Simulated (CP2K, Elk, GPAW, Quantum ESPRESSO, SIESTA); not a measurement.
## InRh: 5 runs at one level of theory

```
In Rh
1.0
     3.19600    0.00000    0.00000
     0.00000    3.19600    0.00000
     0.00000    0.00000    3.19600
In Rh
1 1
Direct
  0.50000 0.50000 0.50000
  0.00000 0.00000 0.00000
```

Alike in all runs: task equation of state; functional LDA; k mesh 8 × 8 × 8; occupations fermi-dirac, width 0.05 eV; no spin polarisation; no spin-orbit coupling. LDA stands for any of its common fits.

```csv
program and potentials,plane-wave cutoff (eV),notes,equilibrium volume (Å³/atom),bulk modulus (GPa)
"Quantum ESPRESSO, GBRV 1.5 LDA",762,-,?,?
"SIESTA, files PseudoDojo sr-lda-0.4.1-standard, DZP (energy shift 0.003 Ry; two zetas on semicore shells)",-,atomic basis,15.91,190.9
"Elk, all-electron APW+lo, large basis",-,-,15.78,189.1
"GPAW, the program's PAW data sets (release 1.2.1) made for this functional",600,-,15.85,187.0
"CP2K, GTH_POTENTIALS In GTH-PADE-q13, Rh GTH-PADE-q17; TZVP-MOLOPT-PBE-GTH basis",-,atomic basis,15.66,187.4
```

Task: Estimate from the other rows what the run with Quantum ESPRESSO, GBRV 1.5 LDA gave.

Result: Equilibrium volume 15.75 Å³/atom; bulk modulus 190.7 GPa. The other rows, which needn't bracket it: equilibrium volume 15.66 to 15.91; bulk modulus 187.0 to 190.9.

Time and hardware: 5 timed runs behind this (inputs of 2 atoms), on 1 to 2 threads or MPI ranks of various Arm Neoverse and Intel Xeon processors. For example: LDA equation of state in GPAW, 92 s on one thread. Time covers all that its run computed. The hosts were shared, so the times are rough. The version of Quantum ESPRESSO was 7.5.
